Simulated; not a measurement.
**What a change of settings does to a run on BaZn**

Structure from Materials Project entry mp-902 (possibly hypothetical), not relaxed further. The listed cell was then made from it by scaling, straining or moving an atom.

First run: DFT, r2SCAN, all-electron LAPW, scalar-relativistic.

Command: `dft run input.yaml --threads 1 --pin off --max-ram 2048MiB --backend cpu --events-out ev --progress --plain --runs-dir out` The run took 36 s on 1 thread of Arm Neoverse V2 (shared host), peak memory 0.65 GiB.

```yaml
crystal:
  lattice:
    - [4.0383299627, 0.0, 0.0]
    - [0.0, 4.0383299627, 0.0]
    - [0.0, 0.0, 4.1600836068]
  atoms:
    - { symbol: Ba, position: [0.0, 0.0, 0.0] }
    - { symbol: Zn, position: [0.5, 0.5, 0.5] }
kpoints:
  mp_grid: { grid: [10, 10, 10] }
scf:
  occupations: { method: fermi_dirac, width: 0.03 }
hamiltonian:
  xc: r2scan
  pseudopotentials: { kind: all_electron, lapw: { basis_error: 0.00025 } }
output:
  forces: true
  stress: true
  eigenvalues: true
```

Result: converged; pressure 0.02 GPa; no gap on the k mesh; 10 SCF iterations.

Spin–orbit coupling is left out, though it moves levels of the heavy atoms by tenths of an eV or more.

The input is then changed:

```diff
@@ -8,5 +8,5 @@
     - { symbol: Zn, position: [0.5, 0.5, 0.5] }
 kpoints:
-  mp_grid: { grid: [10, 10, 10] }
+  mp_grid: { grid: [10, 10, 10], shift: [0.5, 0.5, 0.5] }
 scf:
   occupations: { method: fermi_dirac, width: 0.03 }
```

Problem. Predict the outcome of the changed run.

Solution. It converged; energy at zero smearing -1.6 meV/atom from the first run; pressure -0.01 GPa; no gap on the k mesh; 10 SCF iterations.
